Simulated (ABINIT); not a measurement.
# TmP (Fm-3m) in ABINIT: single point with PBE

Aim: the single point of TmP with PBE.

Program: ABINIT 10.8.3 (patched build). These are calculated values, not measurements. Logs are shortened: lines on timing, memory, paths and dates and some standing lists are left out, and cuts for length are marked. The log counts tension as positive stress, the text compression.

## Step 1: Starting point

The structure is cubic, space group Fm-3m (No. 225). Conventional cell: a = 5.576 Å, b = 5.576 Å, c = 5.576 Å, α = 90.00°, β = 90.00°, γ = 90.00°. Tm (site symmetry m-3m) has 6 P at 2.79 Å as nearest neighbours. P (site symmetry m-3m) has 6 Tm at 2.79 Å as nearest neighbours.

The cell comes from a database or a generator and needn't be the stable form of this composition.

## Step 2: Single point, PBE, collinear spin, ferromagnetic start

Input file run.abi:

```
# Pseudopotentials
pp_dirpath "./"
pseudos "Tm.GGA_PBE-JTH.xml, P.GGA_PBE-JTH.xml"

# Structure
acell 3*1.0 Angstrom
rprim
     0.0000000000     2.7878352202     2.7878352202
     2.7878352202     0.0000000000     2.7878352202
     2.7878352202     2.7878352202     0.0000000000
ntypat 2
znucl 69 15
natom 2
typat 1 2
xred
     0.0000000000     0.0000000000     0.0000000000
     0.5000000000     0.5000000000     0.5000000000

# Plane-wave basis
ecut 20.0
pawecutdg 40.0

# k points
kptopt 1
ngkpt 8 8 8
nshiftk 1
shiftk 0.0 0.0 0.0

# Exchange and correlation
ixc 11

# Bands and occupations
nband 22
occopt 3
tsmear 0.05 eV

# Spin
nsppol 2
spinat
     0.0000000000     0.0000000000     5.0000000000
     0.0000000000     0.0000000000     0.0000000000

# SCF cycle
nstep 100
tolvrs 1.0e-9

# Output
iomode 3
prtwf 0
prtden 0
prteig 0
prtebands 0
enunit 1
```

Potentials or basis: JTH PAW PBE v2.0.

Started as:

```
$ abinit run.abi > log 2>&1
```

run.abo:

```text
.Version 10.8.3 of ABINIT
 Symmetries : space group Fm -3 m (#225); Bravais cF (face-center cubic)
================================================================================
 Values of the parameters that define the memory need of the present run
     intxc =       0    ionmov =       0      iscf =      17    lmnmax =      32
     lnmax =       8     mgfft =      30  mpssoang =       4    mqgrid =    3001
     natom =       2  nloc_mem =       2    nspden =       2   nspinor =       1
    nsppol =       2      nsym =      48    n1xccc =       1    ntypat =       2
    occopt =       3   xclevel =       2
       mpw =        1283          nfft =       27000          nkpt =          29
 PAW method is used; the additional fine FFT grid is defined by:
   mgfftf=        45    nfftf =     91125
================================================================================
================================================================================

--------------------------------------------------------------------------------
------------- Echo of variables that govern the present computation ------------
--------------------------------------------------------------------------------
 -outvars: echo values of preprocessed input variables --------
            acell      1.8897261259E+00  1.8897261259E+00  1.8897261259E+00 Bohr
              amu      1.68934210E+02  3.09737620E+01
             ecut      2.00000000E+01 Hartree
           enunit           1
              ixc          11
         kptrlatt        8    0    0      0    8    0      0    0    8
          kptrlen      5.96033888E+01
            natom           2
            nband          22
            ngfft          30      30      30
          ngfftdg          45      45      45
             nkpt          29
           nspden           2
           nsppol           2
            nstep         100
             nsym          48
           ntypat           2
           occopt           3
        pawecutdg      4.00000000E+01 Hartree
         pawxcdev           0
           prtden           0
        prtebands           0
           prteig           0
            prtwf           0
            rprim      0.0000000000E+00  2.7878352202E+00  2.7878352202E+00
                       2.7878352202E+00  0.0000000000E+00  2.7878352202E+00
                       2.7878352202E+00  2.7878352202E+00  0.0000000000E+00
          spgroup         225
           spinat      0.0000000000E+00  0.0000000000E+00  5.0000000000E+00
                       0.0000000000E+00  0.0000000000E+00  0.0000000000E+00
           tolvrs      1.00000000E-09
           tsmear      1.83746611E-03 Hartree
            typat      1  2
           useylm           1
           xangst      0.0000000000E+00  0.0000000000E+00  0.0000000000E+00
                       2.7878352202E+00  2.7878352202E+00  2.7878352202E+00
            xcart      0.0000000000E+00  0.0000000000E+00  0.0000000000E+00
                       5.2682450503E+00  5.2682450503E+00  5.2682450503E+00
             xred      0.0000000000E+00  0.0000000000E+00  0.0000000000E+00
[... 180 lines left out ...]

 cartesian coordinates (angstrom) at end:
    1      0.00000000000000     0.00000000000000     0.00000000000000
    2      2.78783522020000     2.78783522020000     2.78783522020000

 cartesian forces (hartree/bohr) at end:
[... 6 lines left out ...]
    2     -0.00000000000000    -0.00000000000000    -0.00000000000000
 frms,max,avg= 0.0000000E+00 0.0000000E+00   0.000E+00  0.000E+00  0.000E+00 e/A
 length scales=  1.889726125908  1.889726125908  1.889726125908 bohr
              =  1.000000000000  1.000000000000  1.000000000000 angstroms
 Fermi (or HOMO) energy (eV) =   4.66570   Average Vxc (eV)= -10.30072
 Eigenvalues (   eV  ) for nkpt=  29  k points, SPIN UP:
 kpt#   1, nband= 22, wtk=  0.00195, kpt=  0.0000  0.0000  0.0000 (reduced coord)
 -45.63961  -18.57897  -18.57897  -18.57897   -5.72777    2.22096    2.90706    2.90706
   2.90706    3.30612    3.30612    3.30612    5.94827    5.94827    5.94827    7.09149
   7.09149    7.09149    8.03821    8.03821    9.56534   14.13668
 prteigrs : prtvol=0 or 1, do not print more k-points.

 Eigenvalues (   eV  ) for nkpt=  29  k points, SPIN DOWN:
 kpt#   1, nband= 22, wtk=  0.00195, kpt=  0.0000  0.0000  0.0000 (reduced coord)
 -44.94694  -18.09195  -18.09195  -18.09195   -5.67223    4.05249    4.05249    4.05249
   4.05531    4.05531    4.05531    4.75579    6.26244    6.26244    6.26244    7.22933
   7.22933    7.22933    8.12119    8.12119    9.63929   14.26163
 prteigrs : prtvol=0 or 1, do not print more k-points.

--- !EnergyTerms
iteration_state     : {dtset: 1, }
comment             : Components of total free energy in Hartree
kinetic             :  1.34957681487125E+01
hartree             :  5.95902449470955E+01
xc                  : -7.21750526650887E+00
Ewald energy        : -1.32427977718833E+02
psp_core            :  8.54997469101944E+00
local_psp           : -1.30098381930799E+02
PAW spherical_terms : -3.88830891514020E+01
internal            : -2.26990966280716E+02
'-kT*entropy'       : -2.07859669214764E-03
total_energy        : -2.26993044877408E+02
total_energy_eV     : -6.17679541931044E+03
...

--- !EnergyTermsDC
iteration_state     : {dtset: 1, }
comment             : '"Double-counting" decomposition of free energy'
band_energy         : -5.49355467239354E+00
Ewald energy        : -1.32427977718833E+02
psp_core            :  8.54997469101944E+00
xc_dc               : -5.79357022192869E+01
PAW spherical_terms : -3.96837112561218E+01
internal            : -2.26990971175616E+02
'-kT*entropy'       : -2.07859669214764E-03
total_energy_dc     : -2.26993049772308E+02
total_energy_dc_eV  : -6.17679555250746E+03
...

--- !EnergyTermsWithPAWCore
iteration_state     : {dtset: 1, }
comment             : 'Components of total free energy, including PAW core contributions'
Total energy        : -1.39097368512631E+04
Total energy DC     : -1.39097368561580E+04
Total energy (eV)   : -3.78503222039676E+05
Total energy DC (eV): -3.78503222172873E+05
...

 Cartesian components of stress tensor (hartree/bohr^3)
  sigma(1 1)= -1.09041473E-04  sigma(3 2)=  0.00000000E+00
  sigma(2 2)= -1.09041473E-04  sigma(3 1)=  0.00000000E+00
  sigma(3 3)= -1.09041473E-04  sigma(2 1)=  0.00000000E+00

-Cartesian components of stress tensor (GPa)         [Pressure=  3.2081E+00 GPa]
- sigma(1 1)= -3.20811091E+00  sigma(3 2)=  0.00000000E+00
- sigma(2 2)= -3.20811091E+00  sigma(3 1)=  0.00000000E+00
- sigma(3 3)= -3.20811091E+00  sigma(2 1)=  0.00000000E+00

== END DATASET(S) ==============================================================
================================================================================

 -outvars: echo values of variables after computation  --------
            acell      1.8897261259E+00  1.8897261259E+00  1.8897261259E+00 Bohr
           etotal     -2.2699304977E+02
            fcart     -0.0000000000E+00 -0.0000000000E+00 -0.0000000000E+00
                      -0.0000000000E+00 -0.0000000000E+00 -0.0000000000E+00
            rprim      0.0000000000E+00  2.7878352202E+00  2.7878352202E+00
                       2.7878352202E+00  0.0000000000E+00  2.7878352202E+00
                       2.7878352202E+00  2.7878352202E+00  0.0000000000E+00
           strten     -1.0904147334E-04 -1.0904147334E-04 -1.0904147334E-04
                       0.0000000000E+00  0.0000000000E+00  0.0000000000E+00
           xangst      0.0000000000E+00  0.0000000000E+00  0.0000000000E+00
                       2.7878352202E+00  2.7878352202E+00  2.7878352202E+00
             xred      0.0000000000E+00  0.0000000000E+00  0.0000000000E+00
                       5.0000000000E-01  5.0000000000E-01  5.0000000000E-01
 Calculation completed.
```

Wall time 3 min (1 thread of Intel Xeon 6975P-C (Granite Rapids), shared host); peak memory 0.18 GiB.

Results:

```yaml
Free_energy: -6176.7956 eV
Pressure: 3.2 GPa
Band_gap_on_the_k_mesh: none (metal or under the smearing width)
Net_moment: 1.66 μB per cell
Site_moments: Tm +1.60; P +0.01 μB
Valence_electrons_inside_the_program's_atomic_spheres: Tm 20.79; P 1.58
```

Levels at points of the mesh, in eV from the Fermi level:
Spin up:
```tsv
k point	band 11	band 12	band 13	band 14	band 15	band 16	band 17	band 18	band 19	band 20
(0.00, 0.00, 0.00)	-1.36	-1.36	1.28	1.28	1.28	2.43	2.43	2.43	3.37	3.37
(0.50, 0.00, 0.00)	-1.52	-1.52	-1.42	-1.42	-1.36	4.87	5.69	5.69	5.73	8.24
(0.50, 0.50, 0.00)	-1.45	-1.45	-1.42	0.11	0.11	0.22	4.44	4.70	6.73	6.73
```
Spin down:
| k point | band 10 | band 11 | band 12 | band 13 | band 14 | band 15 | band 16 | band 17 |
| --- | --- | --- | --- | --- | --- | --- | --- | --- |
| (0.00, 0.00, 0.00) | -0.61 | -0.61 | 0.09 | 1.60 | 1.60 | 1.60 | 2.56 | 2.56 |
| (0.50, 0.00, 0.00) | -0.69 | -0.61 | -0.18 | -0.14 | -0.14 | 0.17 | 4.99 | 5.91 |
| (0.50, 0.50, 0.00) | -0.35 | -0.35 | -0.15 | 0.19 | 0.32 | 0.51 | 0.51 | 4.56 |

Caveat: the magnetic or orbital state may not be the lowest; spin-orbit coupling is left out, which moves the levels of the heavy elements; the moment fell far below its start of 5 μB, so a state of higher moment may lie lower in energy; without U or exact exchange the f levels are misplaced, which can close gaps and shift moments and volumes.

## Step 3: The reference run

An earlier run on the cell as given: functional PBE; potentials or basis JTH PAW PBE v2.0; cutoff 544 eV; k mesh 8 × 8 × 8; occupations fermi-dirac, width 0.05 eV; collinear spin, ferromagnetic start; starting moments [2.0, 0.0] μB.

- Pressure: 3.2 GPa
- Band gap on the k mesh: none (metal or under the smearing width)
- Net moment: 1.66 μB per cell
- Site moments: Tm +1.60; P +0.01 μB
- Valence electrons inside the program's atomic spheres: Tm 20.79; P 1.58
